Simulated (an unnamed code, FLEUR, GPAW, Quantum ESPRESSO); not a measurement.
**The net moment per atom of Ni3Pt**

The structure is cubic, space group Pm-3m (No. 221). Conventional cell: a = 3.625 Å, b = 3.625 Å, c = 3.625 Å, α = 90.00°, β = 90.00°, γ = 90.00°. Pt (site symmetry m-3m) is surrounded by 12 Ni at 2.56 Å. Around Ni (site symmetry 4/mmm) lie 4 Pt at 2.56 Å and 8 Ni at 2.56 Å.

The cell comes from a database or a generator and needn't be the stable form of this composition.

| rung | level | program and potentials | cutoff (eV) | k mesh | smearing | task | core time | chip | net moment per atom (μB) | notes |
| --- | --- | --- | --- | --- | --- | --- | --- | --- | --- | --- |
| LDA | LDA | unnamed code, all-electron LAPW, scalar-relativistic | - | 7 × 7 × 7 | fermi-dirac 0.05 | band structure | 80 s | Arm Neoverse V2 | 0.50 | - |
| GGA | PBEsol | unnamed code, all-electron LAPW, scalar-relativistic | - | 7 × 7 × 7 | fermi-dirac 0.05 | band structure | 80 s | Arm Neoverse V2 | 0.52 | - |
| GGA | PBEsol | GPAW, PAW data sets generated for this functional | 600 | 7 × 7 × 7 | fermi-dirac 0.05 | single point | - | Arm Neoverse V2 | 0.52 | 16 valence electrons an atom on average; this data set often lies off other programs |
| GGA + U (8 eV) | PBEsol+U (Ni d U = 8 eV) | GPAW, PAW data sets generated for this functional | 600 | 6 × 6 × 6 | fermi-dirac 0.05 | band structure | - | AMD EPYC 9R45 Zen 5 | 0.76 | 16 valence electrons an atom on average; this data set often lies off other programs |
| LDA | LDA | GPAW, the program's PAW data sets (release 1.2.1) made for this functional | 600 | 6 × 6 × 6 | fermi-dirac 0.05 | band structure | - | Arm Neoverse V2 | 0.55 | 16 valence electrons an atom on average; this data set often lies off other programs |
| GGA + U (6 eV) | PBEsol+U (Ni d U = 6 eV) | GPAW, PAW data sets generated for this functional | 600 | 6 × 6 × 6 | fermi-dirac 0.05 | band structure | - | AMD EPYC 9R45 Zen 5 | 0.74 | 16 valence electrons an atom on average; this data set often lies off other programs |
| GGA | PBEsol | Quantum ESPRESSO, GBRV 1.5 PBEsol | 612 | 7 × 7 × 7 | fermi-dirac 0.05 | band structure | - | Arm Neoverse V2 | 0.54 | 17.5 valence electrons an atom on average |
| LDA | LDA | FLEUR, all-electron, FLAPW | - | 7 × 7 × 7 | fermi-dirac 0.05 | band structure | - | Arm Neoverse V1 | 0.50 | - |

Times are single runs on shared hosts, so they are rough; meshes, cutoffs and the tasks' sizes weigh on the time. All rows: collinear spin, ferromagnetic start. Smearing widths are in eV. For a metal such meshes aren't converged. Meshes differ between rows, which moves values too. Meshes are those of the run's cell of 4 atoms unless a note names another. A magnetic state is the one that its parallel start led to; the crystal's real order can differ. Runs on faulty files, with rough fits or with known faults for this quantity aren't shown. PBE isn't shown for this crystal. No row holds spin-orbit coupling.

By rung: LDA 0.50 to 0.55; GGA 0.52 to 0.54; GGA + U (8 eV) 0.76; GGA + U (6 eV) 0.74 (μB).

Quantum ESPRESSO was version 7.5.
